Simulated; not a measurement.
Input and command of a calculation (plane waves; scalar-relativistic PAW potentials unless the input names others):

```yaml
crystal:
  lattice:
    - [4.0125456551, 0.0, 0.0]
    - [0.0, 5.6745964851, 0.0]
    - [0.0, 0.0, 25.0188184827]
  atoms:
    - { symbol: Al, position: [0.5, 0.5, 0.3397442611] }
    - { symbol: As, position: [0.0, 0.25, 0.3397442611] }
    - { symbol: Al, position: [0.0, 0.0, 0.4199348117] }
    - { symbol: As, position: [0.5, 0.75, 0.4199348117] }
    - { symbol: Al, position: [0.5, 0.5024042813, 0.5037422477] }
    - { symbol: As, position: [0.0, 0.2548787323, 0.5003932196] }
    - { symbol: Al, position: [0.0, -0.074376176, 0.5609226276] }
    - { symbol: As, position: [0.5, 0.7192183243, 0.5886095294] }
    - { symbol: Br, position: [0.75, 1.4692183243, 0.6606445897], spin: 1.0 }
basis:
  ecutwfc: 420
kpoints:
  mp_grid: { grid: [7, 5, 1] }
hamiltonian:
  xc: gga
scf:
  occupations: { method: gaussian, width: 0.05 }
  max_iter: 50
output:
  forces: true
  eigenvalues: true
magnetization:
  spin_polarized: true
efield:
  axis: 3
  dipole_correction: true
  ramp_width: 0.04
```

```bash
dft run input.yaml --threads 4 --pin off --max-ram 10240MiB --backend cpu --events-out ev --progress --plain --runs-dir out
```

Problem. What will the program do with this input?

Solution. The program refuses it, because of an unknown functional (hamiltonian.xc: "pbesol" → "gga"). With the sound run's settings it is accepted.

Abridged log:
```
Error: YAML parse error: error: line 21 column 7: hamiltonian.xc: unknown variant `gga`, expected one of `lda`, `lda-pw`, `pw92`, `pbe`, `pbesol`, `rpbe`, `revpbe`, `blyp`, `pbe0`, `revpbe0`, `b3lyp`, `b3lyp5`, `hse06`, `wpbeh`, `hiss`, `lc_wpbe`, `cam_b3lyp`, `hf`, `r2scan`, `r2scanh`, `r2scan0`, `r2scan50`
  --> <input>:21:7
   |
19 |   mp_grid: { grid: [7, 5, 1] }
20 | hamiltonian:
21 |   xc: gga
   |       ^ hamiltonian.xc: unknown variant `gga`, expected one of `lda`, `lda-pw`, `pw92`, `pbe`, `pbesol`, `rpbe`, `revpbe`, `blyp`, `pbe0`, `revpbe0`, `b3lyp`, `b3lyp5`, `hse06`, `wpbeh`, `hiss`, `lc_wpbe`, `cam_b3lyp`, `hf`, `r2scan`, `r2scanh`, `r2scan0`, `r2scan50`
22 | scf:
23 |   occupations: { method: gaussian, width: 0.05 }
   |
```